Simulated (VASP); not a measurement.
Set up this calculation in VASP 6.6.1, as the native input.

| Item | Value |
| --- | --- |
| Task | single point |
| Functional | LDA |
| Potentials or basis | VASP PAW LDA potentials, release 64 (Ti_sv, S) |
| Cutoff | 520 eV |
| k mesh | 5 × 6 × 3 |
| Occupations | fermi-dirac, width 0.05 eV |
| Spin | no spin polarisation |
| Hubbard terms | Ti d U = 3 eV |
| Further INCAR settings | ALGO = Fast; EDIFF = 1e-06 |

The structure of TiS3 lies in POSCAR:

```
TiS3
1.0
    4.9476000000      0.0000000000      0.0000000000
    0.0000000000      3.3787000000      0.0000000000
   -1.1595383790      0.0000000000      8.6707107643
Ti S
2 6
Direct
    0.7128000000      0.7500000000      0.8490000000
    0.2872000000      0.2500000000      0.1510000000
    0.1117000000      0.7500000000      0.3270000000
    0.8883000000      0.2500000000      0.6730000000
    0.2399000000      0.7500000000      0.9486000000
    0.7601000000      0.2500000000      0.0514000000
    0.5386000000      0.7500000000      0.3236000000
    0.4614000000      0.2500000000      0.6764000000
```

The input as run:

INCAR

```
  ALGO = Fast
  EDIFF = 1E-6
  ENCUT = 520
  GGA = CA
  ISIF = 2
  ISMEAR = -1
  LASPH = T
  LCHARG = F
  LDAU = T
  LDAUJ = 0 0
  LDAUL = 2 -1
  LDAUPRINT = 1
  LDAUTYPE = 2
  LDAUU = 3 0
  LMAXMIX = 4
  LREAL = F
  LWAVE = F
  NELM = 60
  PREC = Accurate
  SIGMA = 0.05
```

KPOINTS

```
k-points
0
Gamma
  5 6 3
```

Potentials or basis: VASP PAW LDA potentials, release 64 (Ti_sv, S).

Run with:

```console
$ cat potpaw_LDA.64/Ti_sv/POTCAR potpaw_LDA.64/S/POTCAR > POTCAR
$ mpirun -np 1 vasp_std > vasp.out
```

Results of the run:

```
Pressure               : -3.1 GPa
Largest force          : 1.149 eV/Å
Band gap on the k mesh : 0.46 eV, indirect (least direct gap 0.48 eV)
```

Caveat: an odd mesh through Γ misses points on the zone boundary, where band edges often lie; forces of over 1 eV/Å show positions far from the minimum, so gaps and moduli don't describe the material at rest.

It took 3.7 min on 1 thread of Intel(R) Xeon(R) 6975P-C (Granite Rapids), with other jobs on the host, peak memory 0.28 GiB.
